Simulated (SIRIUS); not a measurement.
## InAs: equation of state with PBEsol

Crystal: InAs.

```
In As
1.0
     4.31140    0.00000    0.00000
    -2.15570    3.73378    0.00000
     0.00000    0.00000    7.08879
In As
2 2
Direct
  0.33333 0.66667 0.00059
  0.66667 0.33333 0.50059
  0.33333 0.66667 0.37491
  0.66667 0.33333 0.87491
```

Measurements of this composition are mostly on another form, of space group No. 216.

```json
{"Program": "SIRIUS 7.12.0", "Task": "equation of state", "Functional": "PBEsol", "Potentials or basis": "all-electron FP-LAPW", "Cutoff": "177 eV", "Basis": "apw+lo standard", "k mesh": "7 × 7 × 4", "Occupations": "fermi-dirac, width 0.05 eV", "Spin": "no spin polarisation", "Muffin tin radii": "As 2.33, In 2.48 bohr", "Basis cutoff (gk_cutoff)": "3.61 1/bohr", "Cutoff of density and potential (pw_cutoff)": "20 1/bohr", "lmax of the basis": "10", "lmax of density and potential": "8", "Valence relativity": "iora", "Core states": "As 1s2s2p, In 1s2s2p3s3p3d", "Local orbitals (radial functions)": "As 14, In 14", "Smallest sphere radius times basis cutoff": "8.41"}
```

The equilibrium volume is 28.18 Å³/atom. The bulk modulus at fixed shape and positions is 56 GPa and the pressure derivative of the bulk modulus is 5.3 (rough: it moves with the points fitted).

Energy against volume, from the lowest point:
```tsv
volume (Å³/atom)	energy (meV/atom)
26.817	12.53
27.387	3.83
27.958	0.00
28.529	0.50
29.099	4.72
29.670	11.95
30.240	22.50
```

All runs of the series together: 29 min on 1 thread of Arm Neoverse V1 (shared host).

Caveat: the cell was scaled at fixed shape and fractional positions, which overstates the stiffness of a crystal with free parameters, most of all of layers and chains.
